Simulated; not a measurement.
## InTe: the effect of exact exchange

Crystal: InTe.

```
Te In
1.0
     0.00000    3.08000    3.08000
     3.08000    0.00000    3.08000
     3.08000    3.08000    0.00000
Te In
1 1
Direct
  0.50000 0.50000 0.50000
  0.00000 0.00000 0.00000
```

Alike in all runs:

| Property | Result |
| --- | --- |
| Program | unnamed code |
| Task | single point |
| Functional | HSE06 form with a typed share of exact exchange |
| Potentials or basis | built-in PAW |
| Cutoff | 420 eV (not typed: the program's choice for these potentials) |
| k mesh | 4 × 4 × 4 |
| Occupations | fermi-dirac, width 0.05 eV |
| Spin | no spin polarisation |

One run gave: pressure -0.1 GPa. Which exact exchange did it use?
A. 0.4
B. 0.15
C. 0.3
D. 0.25
E. 0.05

A.

```tsv
exact exchange	pressure (GPa)
0.05	2.2
0.1	1.8
0.15	1.5
0.2	1.2
0.25	0.8
0.3	0.5
0.4	-0.1
0.5	-0.7
```

Caveats: all runs use coarse meshes; the PAW data sets come from PBE, with cores solved anew for the run's functional, which leaves a small shift of forces and pressure; the thresholds are loose for stress.

Timing: 8 timed runs behind this (inputs of 2 atoms) took 9.5 to 11 s of wall time each (median 10 s), on 2 threads of Arm Neoverse V2. The hosts were shared, so the times are rough. The program was a development build.
